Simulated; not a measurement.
Level of theory: DFT PBE, scalar-relativistic, plane waves, PAW. Settings: cutoff 420 eV, Γ-centred meshes no coarser than 0.19 Å⁻¹ for metals and 0.3 Å⁻¹ for insulators (2π included), Gaussian smearing.

These are static lattice energies at zero pressure. The comparison covers the computed candidates alone. For metals, differences of a few meV/atom aren't resolved. No run is spin-polarised.

Q: Which of these relaxed structures of P4Ru is the lowest in energy?
A.

```xyz
10
Lattice="4.7125 0.0000 0.0000 0.0000 4.7050 0.0000 -1.1740 0.0000 7.0570" Properties=species:S:1:pos:R:3 pbc="T T T"
P     3.4105    3.8039    1.7755
P     0.7150    1.4514    1.7530
P     0.1281    0.9011    5.2815
P     2.8236    3.2536    5.3040
P     1.8575    1.6450    6.4326
P     1.0942    3.9976    4.1529
P     1.6811    3.0600    0.6244
P     2.4444    0.7075    2.9041
Ru   -0.5870    2.3525    3.5285
Ru    0.0000    0.0000    0.0000
```

B.

```xyz
5
Lattice="-2.7726 2.7726 2.7726 2.7726 -2.7726 2.7726 2.7726 2.7726 -2.7726" Properties=species:S:1:pos:R:3 pbc="T T T"
P     1.3863    1.3863    1.3863
P    -1.3863    1.3863    1.3863
P     1.3863    1.3863   -1.3863
P     1.3863   -1.3863    1.3863
Ru    0.0000    0.0000    0.0000
```

C.

```xyz
5
Lattice="2.2387 -3.8343 0.0000 2.2387 3.8343 0.0000 0.0000 0.0000 4.2899" Properties=species:S:1:pos:R:3 pbc="T T T"
P     2.2387    1.1791    0.0000
P     2.2387   -1.1791    0.0000
P     2.2387    2.3068    2.1450
P     2.2387   -2.3068    2.1450
Ru    0.0000    0.0000    0.0000
```

A: A. The P2_1/c (No. 14) one; the nearest of the others lies 545 meV/atom higher.

Cost: 5 of the runs behind this (PBE cell relaxation; inputs of 2 to 10 atoms) needed 19 s to 2.5 min of wall time each (median 2 min), on 1 to 2 threads of Arm Neoverse V1 or Arm Neoverse V2 (where recorded). Some hosts were shared with other jobs. The program was a development build.
